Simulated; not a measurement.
Runs of the program on ZnSiP2. The structure is tetragonal, space group I-42d (No. 122). Conventional cell: a = 5.373 Å, b = 5.373 Å, c = 10.460 Å, α = 90.00°, β = 90.00°, γ = 90.00°. Zn (site symmetry -4) is surrounded by 4 P at 2.36 Å. P (site symmetry 2) has 2 Si at 2.25 Å and 2 Zn at 2.36 Å as nearest neighbours. Si (site symmetry -4) has 4 P at 2.25 Å as nearest neighbours. The cell is a database's computed one.

```tsv
task	level	cutoff (eV)	basis error allowed	gap on the mesh (eV)	pressure (GPa)	largest force (eV/Å)
band structure	LDA	256	0.002 eV/atom	1.19	-2.8	(b)
single point	PBEsol	280	0.001 eV/atom	(a)	-0.7	0.16
band structure	PBEsol	256	0.002 eV/atom	1.19	-0.7	0.16
band structure	PBE	255	0.002 eV/atom	1.31	2.2	0.06
```

Alike in all rows: potentials or basis all-electron LAPW, scalar-relativistic; no spin polarisation; cell as given; k mesh 7 × 7 × 7; smearing fermi-dirac 0.05 eV.

Task: Fill in the values left out.

Result: (a) 1.20; (b) 0.22.

Caveats: an odd mesh through Γ misses points on the zone boundary, where band edges often lie (some runs).

Not every run made on this cell is shown here.

Wall times with 8 atoms in the input: PBEsol single point, 63 s; PBEsol band structure, 83 s; LDA band structure, 84 s; PBE band structure, 89 s. They ran on 4 threads of Arm Neoverse V1 or Intel Xeon Platinum 8375C (Ice Lake). This isn't a like-for-like benchmark. The hosts were shared, and the program was a development build.
